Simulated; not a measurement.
## A series in volume scale on Al

Free energy against uniform scaling of the volume at fixed shape and fractions; periodic cell, basis, potentials, k mesh and filling as listed. The results are calculated, by an electronic-structure code.

The cell before it is scaled or strained (space group P6_3/mmc, No. 194):
```
cell vectors (Å)
   2.8125     0.0000     0.0000
  -1.4062     2.4357     0.0000
   0.0000     0.0000     4.8669
atoms (fractions of the cell vectors)
Al  0.66667  0.33333  0.75000
Al  0.33333  0.66667  0.25000
```

Settings of every row: functional revPBE; dispersion D3(BJ); accuracy medium; potentials norm-conserving; wave cutoff 544.23 eV; density cutoff 2176.9 eV; k mesh 9x9x5; k shift 0x0x0; occupations methfessel paxton; smearing width 0.1 eV; spin none.

Limits: coarse k mesh, up to 40 meV an atom off; minimum outside the range; typed digits lower the symmetry; the cell comes from a prototype or a list of computed structures and needn't be the stable phase.

| row | volume scale | V (Å³/atom) | energy above lowest point (meV/atom) |
| --- | --- | --- | --- |
| 1 | 0.94 | 15.67 | 0 |
| 2 | 0.96 | 16.003 | 2.3 |
| 3 | 0.98 | 16.337 | 8.1 |
| 4 | 1 | 16.67 | 17.2 |
| 5 | 1.02 | 17.004 | 29.1 |
| 6 | 1.04 | 17.337 | ? |
| 7 | 1.06 | 17.67 | 60.3 |

Question: what energy above lowest point should row 6 give?

Worked fit of energy above lowest point. Take u = (V_r/V)^(2/3) − 1 with V_r = 16.504 Å³ an atom, which is twice the finite (Eulerian) strain; such expansions in the strain, on which the Birch-Murnaghan equation of state is built, carry the rest volume and the bulk modulus. The shown rows have u = 0.03517, 0.02076, 0.0068, -0.00665, -0.0197, -0.04449. Least squares give energy above lowest point = 12.3 − 671.9 × u + 9155 × u² meV/atom; a straight line predicts inner rows, each left out in turn, worse (root mean square 5.7 against 0.045 meV/atom). The rows lie off it by 0.0, 0.0, -0.1, 0.0, 0.0, 0.0. The withheld row has u = -0.03229, so the fit gives 12.3 − 671.9 × (-0.03229) + 9155 × (-0.03229)² = 43.5 meV/atom.

The calculation gave 43.6 meV/atom. The fit lies 0.1 meV/atom (0.17 % of the column's range) below it, one unit of the last digit.

Timing: 7 timed runs behind this (inputs of 2 atoms) took 2.2 to 2.7 s of wall time each (median 2.3 s), on one thread (processor not recorded). The program was a development build.
